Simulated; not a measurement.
# HgPd (Potarite): the effect of target pressure

HgPd (Potarite):

```xyz
2
Lattice="3.0260 0.0000 0.0000 0.0000 3.0260 0.0000 0.0000 0.0000 3.7020" Properties=species:S:1:pos:R:3 pbc="T T T"
Hg    0.0000    0.0000    0.0000
Pd    1.5130    1.5130    1.8510
```

Alike in all runs:

| Property | Result |
| --- | --- |
| Program | unnamed code |
| Task | relaxation of cell and atoms |
| Functional | PBEsol |
| Potentials or basis | built-in PAW |
| Cutoff | 420 eV (not typed: the program's choice for these potentials) |
| k mesh | 9 × 9 × 7 |
| Occupations | fermi-dirac, width 0.05 eV |
| Spin | no spin polarisation |

Each run relaxes the cell or the atoms first.

| target pressure | relaxed volume (Å³/atom) |
| --- | --- |
| 0 GPa | 16.95 |
| 2 GPa | 16.73 |
| 5 GPa | ? |
| 10 GPa | 16.00 |
| 20 GPa | 15.31 |
| 30 GPa | 14.77 |

Q: What does the run with target pressure 5 GPa give?

A: Relaxed volume 16.43 Å³/atom.

Worked out: In Murnaghan's law V^(-B') rises as a straight line in P. The other rows fit best with B' = 5.3, V0 = 16.95 Å³/atom and B0 = 148 GPa, which gives 16.43 Å³/atom at 5 GPa, against the run's 16.43.

Caveats: the plane-wave basis is chosen anew once the cell has moved, so the energies of steps on either side of that aren't comparable; the PAW data sets come from PBE, with cores solved anew for the run's functional, which leaves a small shift of forces and pressure.

Cost: 6 timed runs behind this (PBEsol cell relaxation; inputs of 2 atoms) needed 5.9 to 9 s of wall time each (median 6.7 s), on 2 threads of Intel Xeon Platinum 8488C (Sapphire Rapids). Launch command: `dft run input.yaml --threads 2 --pin off --max-ram 5632MiB --backend cpu --events-out ev --progress --plain --runs-dir out`. The hosts were shared with other jobs. The program was a development build.
